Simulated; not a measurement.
## KRb₂FeF₆, settings compared

The command:

```bash
dft run input.yaml --threads 1 --pin off --max-ram 2560MiB --backend cpu --events-out ev --progress --plain --runs-dir out
```

Input:

```yaml
crystal:
  lattice:
    - [0.0, 4.466451, 4.466451]
    - [4.466451, 0.0, 4.466451]
    - [4.466451, 4.466451, 0.0]
  atoms:
    - { symbol: Fe, position: [0.0, 0.0, 0.0] }
    - { symbol: F, position: [0.7843, 0.2157, 0.2157] }
    - { symbol: F, position: [0.2157, 0.7843, 0.2157] }
    - { symbol: F, position: [0.2157, 0.7843, 0.7843] }
    - { symbol: F, position: [0.7843, 0.2157, 0.7843] }
    - { symbol: F, position: [0.2157, 0.2157, 0.7843] }
    - { symbol: F, position: [0.7843, 0.7843, 0.2157] }
    - { symbol: Rb, position: [0.25, 0.25, 0.25] }
    - { symbol: Rb, position: [0.75, 0.75, 0.75] }
    - { symbol: K, position: [0.5, 0.5, 0.5] }
  symmetry: { tolerance: 0.0003 }
kpoints:
  mp_grid: { grid: [4, 4, 4], shift: [0, 0, 0] }
magnetization:
  spin_polarized: false
scf:
  occupations: { method: fermi_dirac, width: 0.0442 }
hamiltonian:
  pseudopotentials: { kind: paw }
  xc: r2scan
basis:
  ecutwfc: 500
output:
  forces: true
  stress: true
  eigenvalues: true
```

Origin of the cell: a database entry, scaled a little.

Output of this run (shortened):

```
Pseudopotentials: kind: paw
Pseudopotential: Fe, paw, valence charge 16, recommended cutoff 500 eV (meta_gga), Fe.paw
Pseudopotential: F, paw, valence charge 7, recommended cutoff 500 eV (meta_gga), F.paw
Pseudopotential: Rb, paw, valence charge 9, recommended cutoff 500 eV (meta_gga), Rb.paw
Pseudopotential: K, paw, valence charge 9, recommended cutoff 500 eV (meta_gga), K.paw
Functional definition: r2SCAN
  exchange = r2scan_x(k0 = k0, k1 = k1, a1 = a1)
  correlation = r2scan_c
Crystal: 10 atoms, lattice volume = 178.204 Å³
Basis set: ecut = 500 eV, 4573 PW (Γ), exchange–correlation on 192×192×192 points (64 copies of the dense FFT grid, shifted against one another)
Bands: 53, of which v1, the nominal top of the filled ones, is band 43 counted from 1 (42 counted from 0)
[… 15 lines left out …]
Initial density: superposition of atomic densities (neutral atoms: chi_scale 0, normalization atom), corrected by the library's trained network
Functional: x = r2scan, c = r2scan; τ floored in thin density (d = 2e-4 eV/Å³)
SCF iter   1: F=—  HF=-17452.313301 eV  Δρ=1.37e-2  dr2=3.30e-1  dr2_τ=2.56e-1  defer=6
SCF iter   2: F=—  HF=-17452.505796 eV  Δρ=8.40e-3  dr2=1.39e-1  dr2_τ=5.27e-3  defer=31
SCF iter   3: F=—  HF=-17452.502957 eV  Δρ=8.07e-3  dr2=1.20e-1  dr2_τ=2.98e-3  defer=23
SCF iter   4: F=—  HF=-17452.494204 eV  Δρ=5.95e-3  dr2=6.74e-2  dr2_τ=1.46e-3  defer=23
SCF iter   5: F=—  HF=-17452.484172 eV  Δρ=8.81e-4  dr2=7.40e-4  dr2_τ=1.27e-4  defer=23
SCF iter   6: F=—  HF=-17452.484070 eV  Δρ=4.42e-4  dr2=2.67e-4  dr2_τ=7.90e-6  defer=23
SCF iter   7: F=—  HF=-17452.484040 eV  Δρ=9.37e-5  dr2=1.60e-5  dr2_τ=1.21e-6  defer=17
SCF iter   8: F=—  HF=-17452.483847 eV  Δρ=1.27e-5  dr2=2.20e-7  dr2_τ=3.71e-8  defer=17
SCF iter   9: F=-17452.483847 eV  HF=-17452.483847 eV  Δρ=2.73e-6  dr2=1.08e-8  dr2_τ=1.25e-9
SCF 1 converged in 9 iterations: F = -17452.483847 eV  dr2 = 1.08e-8
SCF converged after 9 iterations
Free energy (F): -17452.483847 eV
Harris-Foulkes:  -17452.483847 eV  (|F-HF|=2.37e-9)
Internal energy: -17452.368173 eV  (E = F + TS)
E sigma→0 (E₀):  -17452.426010 eV
Entropy (-TS):   -0.115674 eV (-11.567 meV/atom)
Fermi energy:    3.822152 eV
--- Per-component energies (eV) ---
  E_band       = -959.862175
  E_kinetic    = 2227.851407
  E_local      = -9749.474344  (includes V_loc(G=0)·N_el)
  E_nonlocal   = 1015.318703
  E_hartree    = 3817.176826
  E_xc         = -971.797229
  E_vxc        = -1353.186228  (∫ρ·V_xc dr)
  E_paw        = -8647.941951  (= ΣΔE_a)
  E_vpaw       = -826.111625  (= ΣTr[D̂ρ^β])
  E_aug_tail   = 0.006688  (compensation charges beyond the density's cutoff)
  E_vtau       = 91.381443  (kinetic-family band-sum trace: ∫τ·v_τ [+ j·A + Jᵃ·Aᵃ] dr)
  E_ewald      = -5142.540410
  E_core_change = -0.967864  (= ΣΔE_core)
  E_smearing   = -0.115674  (= −TS)
  Σ components = -17452.483847   (vs F -17452.483847, Δ=0.00e0)
--- Forces (eV/Å), atoms counted from 1 ---
  atom   1  Fe     0.000000     0.000000    -0.000000
[… 4 lines left out …]
  atom   6  F      0.000000    -0.000000    -0.890707
  atom   7  F      0.000000     0.000000     0.890707
  atom   8  Rb    -0.000000     0.000000    -0.000000
  atom   9  Rb    -0.000000     0.000000    -0.000000
  atom  10  K     -0.000000     0.000000     0.000000
  max |Σ_I F_I| component: 6.64e-16 eV/Å
--- Stress (GPa, compression-positive) ---
       -4.859680       0.000000       0.000000
       -0.000000      -4.859680       0.000000
        0.000000       0.000000      -4.859680
  P = ⅓ Tr σ = -4.8597 GPa (-48.597 kbar)
```

The same input was run again with these changes:

1. `kpoints.mp_grid.grid` [4, 4, 4] → [2, 2, 2]; `scf.convergence.dr2_threshold` default → 0.0001; `scf.occupations.method` fermi_dirac → cold; `scf.occupations.width` 0.0442 → 0.05
2. `crystal.symmetry` { tolerance: 0.0003 } → { detect: false }; `kpoints.mp_grid.shift` [0, 0, 0] → [0.5, 0.5, 0.5]
3. `scf.n_extra_bands` default → 2
4. `magnetization` { spin_polarized: false } → { spin_polarized: true, spin_orbit: true }; `hamiltonian.pseudopotentials` { kind: paw } → { kind: nc }; `scf.max_iter` default → 80; typed moments: none

| run | end | SCF iterations | P (GPa) | max force component (eV/Å) | moment (μB) | ΔE(σ→0) (meV/atom) |
| --- | --- | --- | --- | --- | --- | --- |
| base | converged | 9 | -4.86 | 0.891 | – | 0 |
| 1 | converged | 8 | -4.90 | 0.894 | – | 3.38 |
| 2 | converged | 14 | -4.86 | 0.891 | – | 0.00 |
| 3 | converged | 9 | -4.86 | 0.891 | – | 0.00 |
| 4 | input refused | 0 | – | – | – | – |

Energies are compared only where functional, datasets, charge and starting cell are the same.

Not properties of the system: run 1 (too coarse or loose: `kpoints.mp_grid.grid` = [2, 2, 2], `scf.convergence.dr2_threshold` = 0.0001).

Caveats of the base run: no spin polarisation, so a magnetic state may lie lower; the k mesh is coarse if the cell is a metal.

Run 1: the SCF threshold is loose for forces; the printed levels are not confirmed.

The base run took 6.2 s of wall time on 1 CPU thread(s) of a shared host, from the program's own first density.
